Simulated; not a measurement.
# RuSe2, relaxed

Wanted: the geometry at rest of RuSe2 (a crystal from a database, its volume scaled a little), relaxing cell and atoms, and its electronic structure there.

The COD entry's cell or inner coordinates are ideal or old and differ from later refinements, so a difference from it is no clean test against experiment.

Program: an electronic-structure code. Level of theory: DFT, r2SCAN, no spin polarisation, plane waves, PAW. These are calculated values, not measurements.

## Step 1: The cell

Symmetry: Pa-3, No. 205, cubic system. Conventional cell: a = 5.926 Å, b = 5.926 Å, c = 5.926 Å, α = 90.00°, β = 90.00°, γ = 90.00°. Around Ru (site symmetry -3) lie 6 Se at 2.47 Å. Around Se (site symmetry 3) lie 1 Se at 2.46 Å and 3 Ru at 2.47 Å.

Its coordinates follow in the input file.

It starts from an earlier solution of the starting cell (checkpoint.read).

## Step 2: The walk to rest

input.yaml reads:

```yaml
crystal:
  lattice:
    - [5.925724, 0.0, 0.0]
    - [0.0, 5.925724, 0.0]
    - [0.0, 0.0, 5.925724]
  atoms:
    - { symbol: Ru, position: [0.0, 0.0, 0.0] }
    - { symbol: Ru, position: [0.5, 0.0, 0.5] }
    - { symbol: Ru, position: [0.5, 0.5, 0.0] }
    - { symbol: Ru, position: [0.0, 0.5, 0.5] }
    - { symbol: Se, position: [0.38, 0.38, 0.38] }
    - { symbol: Se, position: [0.12, 0.62, 0.88] }
    - { symbol: Se, position: [0.88, 0.12, 0.62] }
    - { symbol: Se, position: [0.62, 0.88, 0.12] }
    - { symbol: Se, position: [0.62, 0.62, 0.62] }
    - { symbol: Se, position: [0.88, 0.38, 0.12] }
    - { symbol: Se, position: [0.12, 0.88, 0.38] }
    - { symbol: Se, position: [0.38, 0.12, 0.88] }
  symmetry: { tolerance: 0.0003 }
kpoints:
  mp_grid: { grid: [6, 6, 6], shift: [0, 0, 0] }
magnetization:
  spin_polarized: false
scf:
  occupations: { method: fermi_dirac }
  lower_state_search: "off"
hamiltonian:
  pseudopotentials: { kind: paw }
  xc: r2scan
basis:
  ecutwfc: 500
  fft_grid_basis: typed
relax:
  max_steps: 40
  cell: { p_target: 0.0 }
output:
  forces: true
  stress: true
  eigenvalues: true
  bader: true
  populations: true
  elf: true
  write_potential: true
  volumetric_format: npy
  dos:
    e_range: [-12, 8]
    de: 0.05
    projected: { site_lists: { Ru: [Ru], Se: [Se] } }
checkpoint:
  read: saved_state
```

Run with:

```bash
$ dft run input.yaml --threads 2 --pin off --max-ram 3584MiB --backend cpu --events-out ev --progress --plain --runs-dir out
```

The program printed, shortened:

```text
Warning: RAYON_NUM_THREADS=2 ignored (pool sized by the plan → 2); use --threads N
[...]
Pseudopotentials: kind: paw
Pseudopotential: Ru, paw, valence charge 16, recommended cutoff 500 eV (meta_gga), Ru.paw
Pseudopotential: Se, paw, valence charge 16, recommended cutoff 500 eV (meta_gga), Se.paw
Functional definition: r2SCAN
[...]
Crystal: 12 atoms, lattice volume = 208.077 Å³
Basis set: ecut = 500 eV, 5257 PW (Γ), exchange–correlation on 180×180×180 points (64 copies of the dense FFT grid, shifted against one another)
Bands: 116, of which v1, the nominal top of the filled ones, is band 96 counted from 1 (95 counted from 0)
Symmetry: 24 space group operations
Space group: Pa-3 (ITA 205), of the structure as read, at distance tolerance 1.8e-3 Å
k-points: 24 of 216
[...]
SCF iter   1: F=-67394.078215 eV  HF=-67394.061857 eV  |F-HF|=1.64e-2  |Δ(HF+E_count)|=         —  Δρ=1.99e-3  dr2=1.60e-3  dr2_τ=3.29e-3  ethr=9.32e-7  ⟨swp⟩=3.0  Hψ=15230  notcnv=0
[...]
relax step   1: F+E_penalty+E_count = -67394.07886004 eV  Δ(F+E_penalty+E_count) = +0.000e0 eV  max|allowed force component| = 1.125e-2 eV/Å  Δτ_max = 0.0000 Å  P = +3.568 GPa  Ω = 208.077 Å³  (6 SCF iters, dr2 threshold 1.00e-7 eV, accepted)
[...]
relax step   4: F+E_penalty+E_count = -67394.12975477 eV  Δ(F+E_penalty+E_count) = -5.439e-5 eV  max|allowed force component| = 4.685e-4 eV/Å  Δτ_max = 0.0004 Å  P = +0.003 GPa  Ω = 212.838 Å³  energy of the carried Pulay correction = -1.157e-3 eV  (5 SCF iters, dr2 threshold 1.09e-8 eV, accepted)
[...]
relax step   5: F+E_penalty+E_count = -67394.13098066 eV  Δ(F+E_penalty+E_count) = -1.226e-3 eV  max|allowed force component| = 4.423e-4 eV/Å  Δτ_max = 0.0000 Å  P = +0.006 GPa  Ω = 212.838 Å³  stress off target by 6.30e-3 GPa  SCF on the basis re-selected at this cell (its energy is not [...]
```

## Step 3: The log goes on

The log, continued:

```text
basis re-selected at this cell: Δ(F+E_penalty+E_count) = -1.226e-3 eV, ΔP = +0.003 GPa vs the last step (what re-selecting the basis moved, of the pressure what is left beyond the Pulay correction that the steps carried, after the strain that the cell walked since its last selection, with what the two solves' SCF thresholds leave and, on support functions, any second-order correction that the steps lacked; it is no measure of the basis error at this ecutwfc). This SCF's stress stands 6.30e-3 GPa from its target on what of the cell is left free (relax.cell.stress_tol is 5.00e-2 GPa) and its largest allowed force component is 4.42e-4 eV/Å (relax.f_tol is 1.00e-2 eV/Å): within both
SCF converged after 6 iterations
Free energy (F): -67394.130981 eV
Harris-Foulkes:  -67394.130981 eV  (|F-HF|=4.37e-11)
Internal energy: -67394.123289 eV  (E = F + TS)
E sigma→0 (E₀):  -67394.127135 eV
Entropy (-TS):   -0.007692 eV (-0.641 meV/atom)
Fermi energy:    14.388865 eV
--- Per-component energies (eV) ---
  E_band       = -3268.524056
  E_kinetic    = 3017.712498
  E_local      = -22863.908464  (includes V_loc(G=0)·N_el)
  E_nonlocal   = -3370.260370
  E_hartree    = 10515.228841
  E_xc         = -1525.540567
  E_vxc        = -1915.473446  (∫ρ·V_xc dr)
  E_paw        = -29330.451832  (= ΣΔE_a)
  E_vpaw       = 717.537799  (= ΣTr[D̂ρ^β])
  E_aug_tail   = -0.001274  (compensation charges beyond the density's cutoff)
  E_vtau       = 115.410893  (kinetic-family band-sum trace: ∫τ·v_τ [+ j·A + Jᵃ·Aᵃ] dr)
  E_ewald      = -23821.540137
  E_core_change = -15.361984  (= ΣΔE_core)
  E_smearing   = -0.007692  (= −TS)
  E_closure    = -0.000000  (closes the sum)
  Σ components = -67394.130981   (vs F -67394.130981, Δ=0.00e0)
--- Forces (eV/Å), atoms counted from 1 ---
  atom   1  Ru    -0.00000000    -0.00000000    -0.00000000
  atom   2  Ru    -0.00000000    -0.00000000     0.00000000
  atom   3  Ru     0.00000000     0.00000000    -0.00000000
  atom   4  Ru     0.00000000     0.00000000    -0.00000000
  atom   5  Se    -0.00044232    -0.00044232    -0.00044232
  atom   6  Se     0.00044232     0.00044232    -0.00044232
  atom   7  Se    -0.00044232     0.00044232     0.00044232
  atom   8  Se     0.00044232    -0.00044232     0.00044232
  atom   9  Se     0.00044232     0.00044232     0.00044232
  atom  10  Se    -0.00044232    -0.00044232     0.00044232
  atom  11  Se     0.00044232    -0.00044232    -0.00044232
  atom  12  Se    -0.00044232     0.00044232    -0.00044232
  max |Σ_I F_I| component: 4.61e-18 eV/Å
--- Stress (GPa, compression-positive) ---
        0.006303      -0.000000       0.000000
        0.000000       0.006303       0.000000
        0.000000       0.000000       0.006303
  P = ⅓ Tr σ = 0.0063 GPa (0.063 kbar)
--- Band table (eV; the first three rows and the last of 24) ---
  k-point 0: bands = ["-59.9017", "-59.9013", "-59.9013", "-59.9013", "-35.0952", "-35.0952", "-35.0952", "-35.0939", "-35.0413", "-35.0401", "-35.0401", "-35.0401", "-35.0297", "-35.0297", "-35.0297", "-35.0287", "-35.0287", "-35.0279", "-35.0279", "-35.0279", "-35.0121", "-35.0121", "-35.0120", "-35.0120", "-35.0120", "-35.0112", "-35.0112", "-35.0112", "-34.9050", "-34.9050", "-34.9050", "-34.9038", "-34.9038", "-34.9038", "-34.9032", "-34.9032", "-34.9024", "-34.9024", "-34.9024", "-34.9022", "-34.9022", "-34.9021", "-34.9021", "-34.9021", "-29.2534", "-29.2534", "-29.2534", "-29.2458", "-29.2458", "-29.2438", "-29.2438", "-29.2438", "-29.0222", "-29.0181", "-29.0181", "-29.0181", "-2.2428", "-0.7101", "-0.7101", "-0.7101", "1.2055", "1.2055", "1.2055", "2.1482", "7.6403", "7.6403", "7.6403", "9.0654", "9.0654", "9.0654", "9.1907", "9.1907", "9.1907", "9.8927", "9.8927", "9.9248", "9.9248", "10.0979", "10.0979", "10.0979", "10.1990", "12.0729", "12.0729", "12.0729", "12.5580", "12.5580", "12.5580", "13.0260", "13.0260", "13.1839", "13.1839", "13.1839", "13.5003", "13.5778", "13.5778", "13.5778", "14.3847", "15.9662", "15.9662", "15.9662", "16.4846", "16.4846", "16.4846", "18.4864", "18.4864", "18.4864", "19.0052", "19.0052", "21.2583", "21.4399", "21.4399", "21.4399", "22.8431", "22.8431", "22.8431", "23.4141"]
  k-point 1: bands = ["-59.9016", "-59.9013", "-59.9013", "-59.9013", "-35.0953", "-35.0953", "-35.0952", "-35.0940", "-35.0412", "-35.0401", "-35.0400", "-35.0400", "-35.0297", "-35.0296", "-35.0296", "-35.0288", "-35.0286", "-35.0280", "-35.0279", "-35.0279", "-35.0122", "-35.0121", "-35.0120", "-35.0120", "-35.0120", "-35.0113", "-35.0113", "-35.0113", "-34.9052", "-34.9049", "-34.9049", "-34.9042", "-34.9037", "-34.9037", "-34.9033", "-34.9030", "-34.9028", "-34.9026", "-34.9025", "-34.9023", "-34.9021", "-34.9019", "-34.9018", "-34.9018", "-29.2529", "-29.2529", "-29.2529", "-29.2463", "-29.2457", "-29.2443", "-29.2443", "-29.2440", "-29.0219", "-29.0184", "-29.0181", "-29.0181", "-2.1542", "-0.8247", "-0.6804", "-0.6764", "1.1867", "1.2028", "1.2163", "2.0219", "7.6544", "7.6782", "7.7569", "8.6430", "8.8671", "8.9462", "9.0458", "9.2266", "9.4149", "9.7149", "9.8195", "9.8517", "10.0284", "10.1566", "10.3002", "10.5363", "10.6751", "11.6362", "11.6716", "12.2988", "12.5985", "12.7879", "12.9110", "12.9372", "13.0620", "13.1803", "13.1865", "13.2143", "13.4942", "13.5672", "13.5688", "13.6467", "14.7061", "15.8472", "15.9643", "16.0352", "16.3184", "16.4631", "16.6504", "18.3044", "18.3326", "18.3828", "18.3855", "18.8946", "21.2355", "21.3095", "21.6513", "22.1330", "22.1898", "22.4678", "22.8926", "22.9207"]
  k-point 2: bands = ["-59.9016", "-59.9014", "-59.9013", "-59.9013", "-35.0955", "-35.0955", "-35.0952", "-35.0945", "-35.0407", "-35.0401", "-35.0398", "-35.0398", "-35.0294", "-35.0294", "-35.0292", "-35.0290", "-35.0284", "-35.0282", "-35.0281", "-35.0280", "-35.0122", "-35.0121", "-35.0121", "-35.0120", "-35.0120", "-35.0116", "-35.0114", "-35.0113", "-34.9053", "-34.9048", "-34.9046", "-34.9044", "-34.9037", "-34.9035", "-34.9034", "-34.9032", "-34.9032", "-34.9029", "-34.9026", "-34.9026", "-34.9016", "-34.9016", "-34.9016", "-34.9016", "-29.2517", "-29.2517", "-29.2515", "-29.2477", "-29.2454", "-29.2454", "-29.2453", "-29.2443", "-29.0212", "-29.0191", "-29.0182", "-29.0182", "-1.9026", "-1.1338", "-0.6155", "-0.6076", "1.1673", "1.1925", "1.2762", "1.7307", "7.6145", "7.6787", "7.8705", "8.3564", "8.4164", "8.8078", "9.3014", "9.3936", "9.5251", "9.6348", "9.6423", "9.8696", "10.2481", "10.2880", "10.6649", "10.9237", "11.1490", "11.1593", "11.5583", "11.8730", "12.6823", "12.7249", "13.1096", "13.1115", "13.1189", "13.1637", "13.2208", "13.3349", "13.4668", "13.6695", "13.7085", "13.8491", "15.3401", "15.6951", "16.1556", "16.1983", "16.3462", "16.4291", "16.8710", "17.2269", "17.8603", "17.9839", "18.2633", "18.6066", "20.8996", "21.0417", "21.3070", "21.6813", "21.8882", "22.2013", "22.8629", "22.9926"]
  k-point 23: bands = ["-59.9014", "-59.9014", "-59.9014", "-59.9014", "-35.0960", "-35.0960", "-35.0960", "-35.0960", "-35.0392", "-35.0392", "-35.0392", "-35.0392", "-35.0293", "-35.0293", "-35.0293", "-35.0293", "-35.0274", "-35.0274", "-35.0274", "-35.0274", "-35.0123", "-35.0123", "-35.0123", "-35.0123", "-35.0121", "-35.0121", "-35.0121", "-35.0121", "-34.9055", "-34.9055", "-34.9055", "-34.9055", "-34.9045", "-34.9045", "-34.9045", "-34.9045", "-34.9016", "-34.9016", "-34.9016", "-34.9016", "-34.9010", "-34.9010", "-34.9010", "-34.9010", "-29.2526", "-29.2526", "-29.2526", "-29.2526", "-29.2433", "-29.2433", "-29.2433", "-29.2433", "-29.0191", "-29.0191", "-29.0191", "-29.0191", "-0.7731", "-0.7731", "-0.7731", "-0.7731", "0.7930", "0.7930", "0.7930", "0.7930", "7.7865", "7.7865", "7.7865", "7.7865", "9.2314", "9.2314", "9.2314", "9.2314", "9.3499", "9.3499", "9.3499", "9.3499", "12.0135", "12.0135", "12.0135", "12.0135", "12.2453", "12.2453", "12.2453", "12.2453", "12.3429", "12.3429", "12.3429", "12.3429", "12.5072", "12.5072", "12.5072", "12.5072", "13.1599", "13.1599", "13.1599", "13.1599", "15.7505", "15.7505", "15.7505", "15.7505", "17.4126", "17.4126", "17.4126", "17.4126", "17.6453", "17.6453", "17.6453", "17.6453", "21.4065", "21.4065", "21.4065", "21.4065", "22.5851", "22.5851", "22.5851", "22.5851"]
--- Relaxed structure (4 steps of the walk, 4 accepted, 1 SCFs on fresh bases) ---
  F+E_penalty+E_count = -67394.13098066 eV   max|allowed force component| = 4.423e-4 eV/Å   (the final SCF, on the basis selected at the relaxed cell)
  cell:  # Å, volume = 212.8377 Å³
    - [5.970575571173639, 0.0, -2.5679065925163143e-34]
    - [0.0, 5.970575571173639, 0.0]
    - [-2.5679065925163143e-34, 0.0, 5.970575571173639]
  atoms:
    - { symbol: Ru, position: [5.412724971558382e-20, 1.4865934781040635e-20, -5.717667223477181e-21] }
    - { symbol: Ru, position: [0.49999999999999994, 1.486593478104061e-20, 0.49999999999999994] }
    - { symbol: Ru, position: [0.49999999999999994, 0.49999999999999994, -5.717667223477166e-21] }
    - { symbol: Ru, position: [5.4127249715583854e-20, 0.49999999999999994, 0.49999999999999994] }
    - { symbol: Se, position: [0.38024358704029265, 0.38024358704029265, 0.38024358704029265] }
    - { symbol: Se, position: [0.11975641295970729, 0.6197564129597072, 0.8802435870402926] }
    - { symbol: Se, position: [0.8802435870402926, 0.11975641295970729, 0.6197564129597072] }
    - { symbol: Se, position: [0.6197564129597072, 0.8802435870402926, 0.11975641295970729] }
    - { symbol: Se, position: [0.6197564129597072, 0.6197564129597072, 0.6197564129597072] }
    - { symbol: Se, position: [0.8802435870402926, 0.38024358704029265, 0.11975641295970729] }
    - { symbol: Se, position: [0.11975641295970729, 0.8802435870402926, 0.38024358704029265] }
    - { symbol: Se, position: [0.38024358704029265, 0.11975641295970729, 0.8802435870402926] }
--- Löwdin populations: 12 sites ---
  site symbol       q [e]
     0     Ru     15.9349
     1     Ru     15.9349
     2     Ru     15.9349
     3     Ru     15.9349
     4     Se     15.9398
     5     Se     15.9398
     6     Se     15.9398
     7     Se     15.9398
     8     Se     15.9398
     9     Se     15.9398
    10     Se     15.9398
    11     Se     15.9398
  spilling = 0.003866 (of n_electrons = 192.000000)
--- Bader charges: 12 sites ---
  site symbol  charge [e]  shift [e]
     0     Ru      0.4094     0.0032
     1     Ru      0.4094     0.0032
     2     Ru      0.4094     0.0032
     3     Ru      0.4094     0.0032
     4     Se     -0.2047     0.0016
     5     Se     -0.2047     0.0016
     6     Se     -0.2047     0.0016
     7     Se     -0.2047     0.0016
     8     Se     -0.2047     0.0016
     9     Se     -0.2047     0.0016
    10     Se     -0.2047     0.0016
    11     Se     -0.2047     0.0016
  estimated error of the sums over rays = 6.4e-4 e
```

Run time: 4.9 min. Hardware: 2 threads of Arm Neoverse V1, shared host; peak memory 1.3 GiB.

Step by step:

```csv
step,energy from step 1 (eV/cell),largest force component (eV/Å),pressure (GPa),volume (Å³)
1,0.0000,0.0113,3.57,208.08
2,-0.0391,0.0235,-1.51,215.08
3,-0.0508,0.0034,-0.07,212.94
4,-0.0509,0.0005,0.00,212.84
5,-0.0521,0.0004,0.01,212.84
```

Step 1 is the start. Step 5 repeats the geometry before on a plane-wave basis chosen anew for that cell, so the energy can jump there without any move; the table keeps such jumps.

| input's cell | before | after | change |
| --- | --- | --- | --- |
| a (Å) | 5.926 | 5.971 | +0.8 % |
| b (Å) | 5.926 | 5.971 | +0.8 % |
| c (Å) | 5.926 | 5.971 | +0.8 % |
| volume (Å³/atom) | 17.34 | 17.74 | +2.3 % |

## Step 4: Density of states

States per cell by energy window, from dos.tsv and pdos.tsv (tetrahedra; eV from the Fermi level):

```csv
from,to,total,Ru d,Se p
-7.0,-6.0,7.69,1.21,5.94
-6.0,-5.0,8.35,2.01,5.75
-5.0,-4.0,9.54,3.10,6.07
-4.0,-3.0,7.77,2.02,5.29
-3.0,-2.0,6.66,1.78,4.56
-2.0,-1.0,16.04,12.88,2.65
-1.0,0.0,7.95,5.92,1.79
0.0,1.0,0.38,0.09,0.25
1.0,2.0,7.90,3.40,3.52
2.0,3.0,7.59,2.81,4.12
3.0,4.0,7.74,3.07,4.17
4.0,5.0,0.37,0.15,0.21
```

## Step 5: How the electrons are shared

By element, from the tables in the log (a charge is positive for electrons lost): Löwdin charges also hold the electrons that the projection spills.

```csv
element,atoms,Bader charge (e),Bader volume (Å³),Löwdin charge (e)
Ru,4,+0.41,15.4,+0.07
Se,8,-0.20,18.9,+0.06
```

The Löwdin projection spills 0.4 % of the electrons and depends on the orbitals chosen; where it disagrees with Bader's partition, neither is an observable.

## Step 6: Maps of the fields

Maps in the plane spanned by b and c at height 0.000 along a (axes of the input's cell), one cell: b runs left to right (18 points from zero), c bottom to top (18 points), 90° apart. These are the smooth PAW fields, not the true ones near the nuclei.

Valence density. Ten steps from '0' (0.08 e/Å³) to '9' (10.00 e/Å³), finer at the low end (step k begins (100^(k/10) - 1)/99 of the way up):
```
997321223344433369
764210012345543347
433210002345432223
233210001334321112
334321112233210001
345432223433210002
345543347764210012
344433369997321223
333332479997423333
332212379996333444
321001246774334554
320001233432223454
310001233221112343
221112343310001233
432223454320001233
774334554321001246
996333444332212379
997423333333332479
```

ELF. Ten even steps from '0' (0.05) to '9' (0.79):
```
688324557898996158
754211025888998237
212310015899997323
467751014899985212
899985212467751014
899997323212310015
888998237754211025
898996158688324557
888884276167248888
875542388685169989
852011245773289988
851001321232379999
841015776421258999
421258999841015776
232379999851001321
773289988852011245
685169989875542388
167248888888884276
```

Atoms within 0.2 Å of the plane, in fractions of b and c: Ru at (0.00, 1.00), Ru at (0.50, 0.50).

Scans along the contacts give these minima of the density:

```csv
contact,length (Å),minimum at (fraction),density (e/Å³),ELF
Se5–Se9,2.477,0.50,0.572,0.71
```

## Step 7: Results

| quantity | value |
| --- | --- |
| moves | 3 |
| energy gained | 4.2 meV/atom |
| largest move | 0.00 Å |
| space group (0.01 Å), before / after | Pa-3 / Pa-3 |
| cell | a = 5.971 Å, b = 5.971 Å, c = 5.971 Å, α = 90.00°, β = 90.00°, γ = 90.00° |
| volume | 17.74 Å³/atom (+2.3 %) |
| pressure at the end | 0.01 GPa |
| formation energy (elements from separate runs) | -0.52 eV/atom |
| gap by band count | 0.53 eV, narrow against the smearing |
| Bader charges | Ru +0.41, Se -0.20 e |

What this shows: The volume grew by 2.3 %, and the atoms end where they began within the cell; the energy fell by 4.2 meV per atom. With 24 symmetry operations imposed, the end may be a saddle point towards distortions that break them. Counting bands on this mesh leaves a gap of 0.53 eV, but the smearing partly bridges it; a finer mesh and a narrower smearing would have to settle it. Against the elements' reference phases (Ru hcp, Se trigonal (grey) selenium; separate runs with the same functional) the formation energy is -0.52 eV per atom, so it holds against falling apart into elements. Ru loses most charge (+0.41 e on average) and Se gains most (-0.20 e).

Keep in mind: the gap is not wide against the smearing.
